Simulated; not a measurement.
The cell is COD entry 1528847, as deposited and not checked against the literature; nothing was relaxed.

An input for CaNiH3: DFT, PBE, all-electron LAPW, scalar-relativistic.

```yaml
crystal:
  lattice:
    - [3.551, 0.0, 0.0]
    - [0.0, 3.551, 0.0]
    - [0.0, 0.0, 3.551]
  atoms:
    - { symbol: Ca, position: [0.5, 0.5, 0.5] }
    - { symbol: Ni, position: [0.0, 0.0, 0.0], spin: 1.5 }
    - { symbol: H, position: [0.5, 0.0, 0.0] }
    - { symbol: H, position: [0.0, 0.5, 0.0] }
    - { symbol: H, position: [0.0, 0.0, 0.5] }
magnetization:
  spin_polarized: true
kpoints:
  mp_grid: { grid: [10, 10, 10] }
  band_path:
    path:
      - [0.0, 0.0, 0.0]
      - [0.0, 0.5, 0.0]
      - [0.5, 0.5, 0.0]
      - [0.0, 0.0, 0.0]
      - [0.5, 0.5, 0.5]
      - [0.0, 0.5, 0.0]
      - [0.5, 0.5, 0.5]
      - [0.5, 0.5, 0.0]
    npoints: 8
scf:
  occupations: { method: fermi_dirac, width: 0.08 }
hamiltonian:
  xc: pbe
  pseudopotentials: { kind: all_electron, lapw: { basis_error: 0.0005 } }
output:
  forces: true
  stress: true
  eigenvalues: true
  populations: true
  dos: { projected: true, de: 0.2, e_range: [-14, 8] }
```

Set-up and iterations as logged by the program (the results part is left out, to be predicted):

```
Ca: projections on atomic orbitals take those of the free atom 1s2 2s2 2p6 3s2 3p6 4s2, of charge +0.00 (hamiltonian.pseudopotentials.projection_atoms)
Ni: projections on atomic orbitals take those of the free atom 1s2 2s2 2p6 3s2 3p6 3d8 4s2, of charge +0.00 (hamiltonian.pseudopotentials.projection_atoms)
H: projections on atomic orbitals take those of the free atom 1s1, of charge +0.00 (hamiltonian.pseudopotentials.projection_atoms)
LAPW: plane waves up to 10.000 Å⁻¹, error target 5.0e-4 eV per atom; small_component_spin mean_spin; H in spheres of 0.600 Å, 1 of its electrons in bands, Dirac shells []; Ca in spheres of 1.176 Å, 18 of its electrons in bands, Dirac shells []; Ni in spheres of 1.176 Å, 18 of its electrons in bands, Dirac shells []
Engine: dft
Pseudopotentials: kind: all_electron
Pseudopotential: Ca, LAPW, valence charge 18, Koelling and Harmon's equation, gaussian nucleus
Pseudopotential: Ni, LAPW, valence charge 18, Koelling and Harmon's equation, gaussian nucleus
Pseudopotential: H, LAPW, valence charge 1, Koelling and Harmon's equation, gaussian nucleus
Functional definition: PBE
  parameter kappa = 0.804
  parameter beta = 0.06672455060314922
  exchange = pbe_x(kappa = kappa, mu = beta*pi^2/3)
  correlation = pbe_c(beta = beta)
Crystal: 5 atoms, lattice volume = 44.777 Å³
Basis set: ecut = 381.030290460987 eV, 739 PW (Γ), exchange–correlation at level 2
Bands: 26, of which v1, the nominal top of the filled ones, is band 20 counted from 1 (19 counted from 0)
Symmetry: 48 space group operations
Space group: Pm-3m (ITA 221), of the structure as read, at distance tolerance 3.6e-5 Å
Magnetic group: BNS 221.92 (UNI 1594), of the structure as read, at distance tolerance 3.6e-5 Å
k-points: 56 of 1000
Non-local potential: Ca, projectors of the file, none
Non-local potential: Ni, projectors of the file, none
Non-local potential: H, projectors of the file, none
Initial density: superposition of atomic densities (chi_scale 0.1, normalization cell, long waves kept (reshape's long-wave potential 0.00 eV rms))
Starting moments: Σ|m| = 1.5 μB on 1 of 5 sites
Initial wavefunctions: plane waves of lowest kinetic energy (no species holds an atomic orbital)
Functional: x = pbe(κ = 0.804, μ = 0.2195149727645171), c = pbe(β = 0.06672455060314922)
iter 1 solved again at ethr=4.13e-3 eV; its pass at ethr=1.00e-1 eV (dr2=1.61e0 eV) is discarded
SCF iter   1: F=—  HF=-59947.791101 eV  |F-HF|=—  |Δ(HF+E_count)|=         —  Δρ=4.88e-2 (↑3.42e-2 ↓4.88e-2)  dr2=1.61e0  dr2_m=4.92e-1  β_m=0.30  ethr=4.13e-3  ⟨swp⟩=2.0  Hψ=18239  notcnv=0
Mixer restart at iter 1: flushing history
SCF iter   2: F=—  HF=-59947.619726 eV  |F-HF|=—  |Δ(HF+E_count)|=   1.71e-1  Δρ=3.28e-2 (↑2.79e-2 ↓3.28e-2)  dr2=7.33e-1  dr2_m=2.60e-1  β_m=0.61  ethr=4.13e-3  ⟨swp⟩=2.1  Hψ=8855  notcnv=0
SCF iter   3: F=—  HF=-59948.213482 eV  |F-HF|=—  |Δ(HF+E_count)|=   5.94e-1  Δρ=2.39e-2 (↑1.28e-2 ↓2.39e-2)  dr2=1.05e0  dr2_m=1.52e-2  β_m=0.45  ethr=1.88e-3  ⟨swp⟩=3.0  Hψ=9433  notcnv=0
iter 4 solved again at ethr=1.50e-5 eV; its pass at ethr=1.88e-3 eV (dr2=5.84e-3 eV) is discarded
SCF iter   4: F=—  HF=-59947.245165 eV  |F-HF|=—  |Δ(HF+E_count)|=   9.68e-1  Δρ=2.19e-3 (↑2.19e-3 ↓1.95e-3)  dr2=5.82e-3  dr2_m=1.08e-4  β_m=0.73  ethr=1.50e-5  ⟨swp⟩=2.3  Hψ=14786  notcnv=0
SCF iter   5: F=—  HF=-59947.254219 eV  |F-HF|=—  |Δ(HF+E_count)|=         —  Δρ=9.94e-4 (↑9.94e-4 ↓8.81e-4)  dr2=1.98e-3  dr2_m=6.27e-6  β_m=0.86  ethr=1.49e-5  ⟨swp⟩=2.0  Hψ=8251  notcnv=0
the basis was enlarged: its passes take 485.3 KiB over the memory plan, 2 of 2 planned eigensolver slots
SCF iter   6: F=—  HF=-59947.255209 eV  |F-HF|=—  |Δ(HF+E_count)|=   9.90e-4  Δρ=3.38e-4 (↑3.38e-4 ↓3.17e-4)  dr2=3.28e-4  dr2_m=1.78e-7  β_m=0.92  ethr=5.07e-6  ⟨swp⟩=2.4  Hψ=8309  notcnv=0
SCF iter   7: F=—  HF=-59947.255307 eV  |F-HF|=—  |Δ(HF+E_count)|=   9.80e-5  Δρ=1.17e-4 (↑1.17e-4 ↓1.13e-4)  dr2=5.02e-5  dr2_m=1.00e-7  β_m=0.89  ethr=8.42e-7  ⟨swp⟩=2.7  Hψ=8353  notcnv=0
SCF iter   8: F=—  HF=-59947.255290 eV  |F-HF|=—  |Δ(HF+E_count)|=   1.68e-5  Δρ=2.18e-5 (↑1.86e-5 ↓2.18e-5)  dr2=6.67e-7  dr2_m=1.45e-8  β_m=0.94  ethr=1.29e-7  ⟨swp⟩=2.9  Hψ=8506  notcnv=0
SCF iter   9: F=—  HF=-59947.255291 eV  |F-HF|=—  |Δ(HF+E_count)|=   5.48e-7  Δρ=8.87e-6 (↑8.87e-6 ↓6.96e-6)  dr2=1.74e-7  dr2_m=1.79e-9  β_m=0.97  ethr=1.71e-9  ⟨swp⟩=2.8  Hψ=8511  notcnv=0
SCF iter  10: F=—  HF=-59947.255291 eV  |F-HF|=—  |Δ(HF+E_count)|=   9.83e-9  Δρ=2.34e-6 (↑2.34e-6 ↓2.09e-6)  dr2=8.88e-9  dr2_m=9.28e-11  β_m=0.99  ethr=4.47e-10  ⟨swp⟩=2.4  Hψ=8308  notcnv=0
SCF iter  11: F=—  HF=-59947.255291 eV  |F-HF|=—  |Δ(HF+E_count)|=   6.36e-9  Δρ=9.68e-7 (↑9.68e-7 ↓9.19e-7)  dr2=1.80e-9  dr2_m=4.03e-12  β_m=0.99  ethr=2.28e-11  ⟨swp⟩=3.0  Hψ=8728  notcnv=0
SCF iter  12: F=-59947.255291 eV  HF=-59947.255291 eV  |F-HF|=6.55e-11  |Δ(HF+E_count)|=   1.30e-9  Δρ=2.92e-7 (↑2.92e-7 ↓2.92e-7)  dr2=1.70e-10  dr2_m=1.17e-13  ethr=6.79e-12 (applied; sched 4.61e-12)  ⟨swp⟩=2.8  Hψ=8382  notcnv=0
```

(1) What pressure will this run report?

(2) What moment will the cell end with?

(3) Is there a band gap?

## Answers

(1) -1.86 GPa (positive in compression).

(2) 0.00 μB.

(3) none: bands cross the Fermi level, a metal.

Timing: the run behind this (5 atoms in its input) took 37 s (wall time) on 2 threads (processor not recorded). The program was a development build.
